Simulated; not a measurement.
Input and command of a plane-wave DFT calculation:

```yaml
crystal:
  lattice:
    - [5.4760021169, 0.0, 0.0]
    - [-2.7380010585, 4.7423569445, 0.0]
    - [0.0, 0.0, 6.54]
  atoms:
    - { symbol: In, position: [0.0, 0.0, 0.0] }
    - { symbol: In, position: [0.0, 0.0, 0.5] }
    - { symbol: In, position: [0.3333333333, 0.6666666667, 0.75] }
    - { symbol: In, position: [0.6666666667, 0.3333333333, 0.25] }
    - { symbol: Bi, position: [0.3333333333, 0.6666666667, 0.25] }
    - { symbol: Bi, position: [0.6666666667, 0.3333333333, 0.75] }
basis:
  ecutwfc: 420
kpoints:
  mp_grid: { grid: [6, 6, 4] }
hamiltonian:
  xc: pbesol
scf:
  occupations: { method: gaussian, width: 0.1 }
output:
  forces: true
  stress: true
  eigenvalues: true
```

```bash
dft run input.yaml --threads 1 --pin off --max-ram 2560MiB --backend cpu --events-out ev --progress --plain --runs-dir out
```

Processor: Arm Neoverse V2, 1 thread, on a host shared with other jobs.

Task: Estimate time, memory and problem size.

Result: About 8.5 s on 1 thread of Arm Neoverse V2, with other jobs on the host, peak memory 0.47 GiB. It solves 50 bands at 21 k points (the mesh reduced by symmetry) with about 3327 plane waves, in 7 SCF iterations.
